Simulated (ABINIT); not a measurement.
# InRh (Pm-3m) in ABINIT: phonons with PBE

Aim: the phonons of InRh with PBE.

Everything below comes from runs of ABINIT 10.8.3 (patched build). Logs are shortened: lines on timing, memory, paths and dates and some standing lists are left out, and cuts for length are marked. The log counts tension as positive stress, the text compression.

## (1) The undisturbed crystal

It takes space group Pm-3m (No. 221, cubic). The conventional cell has a = 3.196 Å, b = 3.196 Å, c = 3.196 Å, α = 90.00°, β = 90.00°, γ = 90.00°. In (site symmetry m-3m) is surrounded by 8 Rh at 2.77 Å. Rh (site symmetry m-3m) is surrounded by 8 In at 2.77 Å.

## (2) Phonons, PBE (cell relaxed at zero pressure by an earlier run)

run.abi reads:

```
# Datasets
ndtset 2

# Pseudopotentials
pp_dirpath "./"
pseudos "In.GGA_PBE-JTH.xml, Rh.GGA_PBE-JTH.xml"

# Structure
acell 3*1.0 Angstrom
rprim
     3.2365661400     0.0000000000     0.0000000000
     0.0000000000     3.2365661400     0.0000000000
     0.0000000000     0.0000000000     3.2365661400
ntypat 2
znucl 49 45
natom 2
typat 1 2
chkprim 0
chksymtnons 0
tolsym 1.0e-6
xred
            1/2            1/2            1/2
            0.0            0.0            0.0

# Plane-wave basis
ecut 22.0
pawecutdg 44.0
pawxcdev 0
ecutsm 0.5

# k points
ngkpt 10 10 10
nshiftk 1
shiftk 0.0 0.0 0.0

# Exchange and correlation
ixc 11

# Bands and occupations
nband 23
occopt 6
tsmear 0.00367493

# SCF cycle
nstep 80

# Output
prteig 0
prtebands 0
prtwf 0
prtden 0
prtpot 0

# Dataset 1: ground state
kptopt1 1
tolvrs1 1.0e-11
prtwf1 1
tolwfr1 1.0e-14
nbdbuf1 4
nline1 6

# Dataset 2: response at q = 0 to atomic displacements
rfphon2 1
rfatpol2 1 2
rfdir2 1 1 1
getwfk2 1
kptopt2 2
nqpt2 1
qpt2 0.0 0.0 0.0
tolvrs2 1.0e-8
```

mrgddb.in reads:

```
merged_DDB
InRh
2
runo_DS1_DDB
runo_DS2_DDB
```

anaddb.abi reads:

```
ddb_filepath "merged_DDB"
output_file "anaddb.abo"
outdata_prefix "ana"
asr 1
chneut 0
dipdip 0
dieflag 0
enunit 0
eivec 1
nph1l 1
qph1l 0.0 0.0 0.0 1.0
```

Potentials or basis: JTH PAW PBE v2.0.

Started as:

```console
$ abinit run.abi > log 2>&1
$ mrgddb < mrgddb.in > mrgddb.log 2>&1
$ anaddb anaddb.abi > anaddb.log 2>&1
```

run.abo:

```text
.Version 10.8.3 of ABINIT
 DATASET    1 : space group Pm -3 m (#221); Bravais cP (primitive cubic)
================================================================================
 Values of the parameters that define the memory need for DATASET  1.
     intxc =       0    ionmov =       0      iscf =      17    lmnmax =      18
     lnmax =       6     mgfft =      27  mpssoang =       3    mqgrid =    3001
     natom =       2  nloc_mem =       2    nspden =       1   nspinor =       1
    nsppol =       1      nsym =      48    n1xccc =       1    ntypat =       2
    occopt =       6   xclevel =       2
       mpw =        1145          nfft =       19683          nkpt =          56
 PAW method is used; the additional fine FFT grid is defined by:
   mgfftf=        40    nfftf =     64000
================================================================================
================================================================================

 DATASET    2 : space group Pm -3 m (#221); Bravais cP (primitive cubic)
================================================================================
 Values of the parameters that define the memory need for DATASET  2 (RF).
     intxc =       0      iscf =       7    lmnmax =      18     lnmax =       6
     mgfft =      27  mpssoang =       3    mqgrid =    3001     natom =       2
  nloc_mem =       2    nspden =       1   nspinor =       1    nsppol =       1
      nsym =      48    n1xccc =       1    ntypat =       2    occopt =       6
   xclevel =       2
      nfft =       19683          nkpt =         504
================================================================================
================================================================================

--------------------------------------------------------------------------------
------------- Echo of variables that govern the present computation ------------
--------------------------------------------------------------------------------
 -outvars: echo values of preprocessed input variables --------
            acell      1.8897261259E+00  1.8897261259E+00  1.8897261259E+00 Bohr
              amu      1.14820000E+02  1.02905500E+02
          chkprim           0
      chksymtnons           0
             ecut      2.20000000E+01 Hartree
           ecutsm      5.00000000E-01 Hartree
           getwfk1          0
           getwfk2          1
             iscf1         17
             iscf2          7
                       outvar_i_n : Printing only first  50 k-points.
              ixc          11
           jdtset        1    2
                       outvar_i_n : Printing only first  50 k-points.
           kptopt1          1
           kptopt2          2
         kptrlatt       10    0    0      0   10    0      0    0   10
          kptrlen      6.11622359E+01
            natom           2
            nband1         23
            nband2         23
           nbdbuf1          4
           nbdbuf2          2
           ndtset           2
            ngfft          27      27      27
          ngfftdg          40      40      40
             nkpt1         56
             nkpt2        504
            nline1          6
            nline2          4
             nqpt1          0
             nqpt2          1
            nstep          80
             nsym          48
           ntypat           2
                       prtocc : prtvol=0, do not print more k-points.
                       prtocc : prtvol=0, do not print more k-points.
           occopt           6
        optdriver1          0
        optdriver2          1
        pawecutdg      4.40000000E+01 Hartree
         pawxcdev           0
           prtden           0
        prtebands           0
           prteig           0
            prtwf1          1
            prtwf2          0
           rfphon1          0
           rfphon2          1
            rprim      3.2365661400E+00  0.0000000000E+00  0.0000000000E+00
                       0.0000000000E+00  3.2365661400E+00  0.0000000000E+00
                       0.0000000000E+00  0.0000000000E+00  3.2365661400E+00
          spgroup         221
           tolsym      1.00000000E-06
           tolvrs1     1.00000000E-11
           tolvrs2     1.00000000E-08
           tolwfr1     1.00000000E-14
           tolwfr2     0.00000000E+00
[... 283 lines left out ...]
 Perturbation wavevector (in red.coord.)   0.000000  0.000000  0.000000
 Perturbation : displacement of atom   1   along direction   1
 Found     8 symmetries that leave the perturbation invariant.
 symkpt : the number of k-points, thanks to the symmetries,
 is reduced to   126 .

--------------------------------------------------------------------------------

--------------------------------------------------------------------------------

 dfpt_looppert : total number of electrons, from k and k+q
  fully or partially occupied states are    3.000000E+01 and    3.000000E+01.
 Initialisation of the first-order wave-functions :
  ireadwf=   0

--- !BeginCycle
iteration_state: {dtset: 2, }
solver: {iscf: 7, nstep: 80, nline: 4, wfoptalg: 10, }
tolerances: {tolvrs: 1.00E-08, }
...

     iter   2DEtotal(Ha)        deltaE(Ha) residm    vres2
-ETOT  1   808.94173410646     -2.980E+02 2.310E+01 4.058E+06
 ETOT  2   60.524182738654     -7.484E+02 1.118E+01 3.035E+05
 ETOT  3   2.5192786334465     -5.800E+01 3.996E+00 1.207E+03
 ETOT  4   2.2675787763644     -2.517E-01 5.499E-01 5.355E+01
 ETOT  5   2.2599511086324     -7.628E-03 2.745E-01 2.270E+00
 ETOT  6   2.2595523819409     -3.987E-04 1.916E-01 1.758E-02
 ETOT  7   2.2595511847603     -1.197E-06 9.527E-02 6.201E-03
 ETOT  8   2.2595496006116     -1.584E-06 7.499E-02 1.144E-03
 ETOT  9   2.2595492395490     -3.611E-07 3.758E-02 2.496E-05
 ETOT 10   2.2595492319656     -7.583E-09 3.129E-02 1.984E-05
 ETOT 11   2.2595492244273     -7.538E-09 1.551E-02 1.417E-06
 ETOT 12   2.2595492238343     -5.930E-10 1.327E-02 8.963E-08
 ETOT 13   2.2595492238102     -2.410E-11 6.483E-03 1.272E-08
 ETOT 14   2.2595492238175      7.276E-12 5.650E-03 3.883E-09

 At SCF step   14       vres2   =  3.88E-09 < tolvrs=  1.00E-08 =>converged.
================================================================================

 ----iterations are completed or convergence reached----

 Mean square residual over all n,k,spin=   21.431E-07; max=  56.495E-04

 2DEtotal=    0.2259549224E+01 Ha. Also 2DEtotal=    0.614854666711E+02 eV
    (2DErelax=   -1.1046901076E+03 Ha. 2DEnonrelax=    1.1069496568E+03 Ha)
    (  non-var. 2DEtotal :    2.2597640782E+00 Ha)

--------------------------------------------------------------------------------
 Perturbation wavevector (in red.coord.)   0.000000  0.000000  0.000000
 Perturbation : displacement of atom   2   along direction   1
 Found     8 symmetries that leave the perturbation invariant.
 symkpt : the number of k-points, thanks to the symmetries,
 is reduced to   126 .

--------------------------------------------------------------------------------

--------------------------------------------------------------------------------

 dfpt_looppert : total number of electrons, from k and k+q
  fully or partially occupied states are    3.000000E+01 and    3.000000E+01.
 Initialisation of the first-order wave-functions :
  ireadwf=   0

--- !BeginCycle
iteration_state: {dtset: 2, }
solver: {iscf: 7, nstep: 80, nline: 4, wfoptalg: 10, }
tolerances: {tolvrs: 1.00E-08, }
...

     iter   2DEtotal(Ha)        deltaE(Ha) residm    vres2
-ETOT  1   1847.0826878747      5.391E+03 2.540E+01 8.188E+06
 ETOT  2   80.511600601824     -1.767E+03 9.377E+00 3.235E+05
 ETOT  3   2.6115550575930     -7.790E+01 4.673E+00 1.563E+03
 ETOT  4   2.1904427483448     -4.211E-01 2.642E-01 1.025E+02
 ETOT  5   2.1726632795660     -1.778E-02 3.455E-01 3.431E+00
 ETOT  6   2.1716996101938     -9.637E-04 4.612E-02 4.194E-01
 ETOT  7   2.1715888471014     -1.108E-04 4.680E-02 1.122E-02
 ETOT  8   2.1715884677639     -3.793E-07 9.050E-03 7.974E-03
 ETOT  9   2.1715866062338     -1.862E-06 5.666E-03 1.060E-04
 ETOT 10   2.1715865587273     -4.751E-08 1.846E-03 3.177E-05
 ETOT 11   2.1715865476815     -1.105E-08 1.279E-03 8.526E-07
 ETOT 12   2.1715865472804     -4.006E-10 6.021E-04 1.548E-07
 ETOT 13   2.1715865473040      2.319E-11 3.273E-04 4.999E-09

 At SCF step   13       vres2   =  5.00E-09 < tolvrs=  1.00E-08 =>converged.
================================================================================

 ----iterations are completed or convergence reached----

 Mean square residual over all n,k,spin=   12.578E-08; max=  32.735E-05

 2DEtotal=    0.2171586547E+01 Ha. Also 2DEtotal=    0.590918803053E+02 eV
    (2DErelax=    3.5464529423E+03 Ha. 2DEnonrelax=   -3.5442813558E+03 Ha)
    (  non-var. 2DEtotal :    2.1708033676E+00 Ha)

================================================================================

 ---- first-order wavefunction calculations are completed ----

 ==> Compute Derivative Database <==

  Dynamical matrix, in cartesian coordinates,
   if specified in the inputs, asr has been imposed
     j1       j2             matrix element
  dir pert dir pert     real part    imaginary part

   1    1   1    1         0.0559397847         0.0000000000
   1    1   1    2        -0.0559397847         0.0000000000

   2    1   2    1         0.0559397847         0.0000000000
   2    1   2    2        -0.0559397847         0.0000000000
[... 10 lines left out ...]
   3    2   3    1        -0.0559397485         0.0000000000
   3    2   3    2         0.0559397485         0.0000000000

  Phonon wavevector (reduced coordinates) :  0.00000  0.00000  0.00000
 Phonon energies in Hartree :
   0.000000E+00  0.000000E+00  0.000000E+00  7.519810E-04  7.519810E-04
   7.519810E-04
 Phonon frequencies in cm-1    :
   0.000000E+00  0.000000E+00  0.000000E+00  1.650407E+02  1.650407E+02
   1.650407E+02

== END DATASET(S) ==============================================================
================================================================================

 -outvars: echo values of variables after computation  --------
            acell      1.8897261259E+00  1.8897261259E+00  1.8897261259E+00 Bohr
           etotal1    -1.6948739676E+02
           etotal2     2.1715865473E+00
            fcart1    -0.0000000000E+00 -0.0000000000E+00 -0.0000000000E+00
                      -0.0000000000E+00 -0.0000000000E+00 -0.0000000000E+00
            fcart2     0.0000000000E+00  0.0000000000E+00  0.0000000000E+00
                       0.0000000000E+00  0.0000000000E+00  0.0000000000E+00
            rprim      3.2365661400E+00  0.0000000000E+00  0.0000000000E+00
                       0.0000000000E+00  3.2365661400E+00  0.0000000000E+00
                       0.0000000000E+00  0.0000000000E+00  3.2365661400E+00
           strten1    -1.5943632218E-06 -1.5943632218E-06 -1.5943632218E-06
                       0.0000000000E+00  0.0000000000E+00  0.0000000000E+00
           strten2     0.0000000000E+00  0.0000000000E+00  0.0000000000E+00
                       0.0000000000E+00  0.0000000000E+00  0.0000000000E+00
           xangst      1.6182830700E+00  1.6182830700E+00  1.6182830700E+00
                       0.0000000000E+00  0.0000000000E+00  0.0000000000E+00
             xred      5.0000000000E-01  5.0000000000E-01  5.0000000000E-01
                       0.0000000000E+00  0.0000000000E+00  0.0000000000E+00
 Calculation completed.
```

Wall time 13 min (1 thread of Intel Xeon at 2.50GHz (Skylake/Cascade Lake), shared host); peak memory 0.77 GiB.

What came out:

```yaml
Free_energy: -4611.9870 eV
Pressure: 0.0 GPa
Band_gap_on_the_k_mesh: none (metal or under the smearing width)
Highest_phonon_frequency_at_Γ: 165 cm⁻¹
```

Phonon frequencies in cm⁻¹ (negative: imaginary):
| q point | frequencies |
| --- | --- |
| (0.000, 0.000, 0.000) | 0 0 0 165 165 165 |
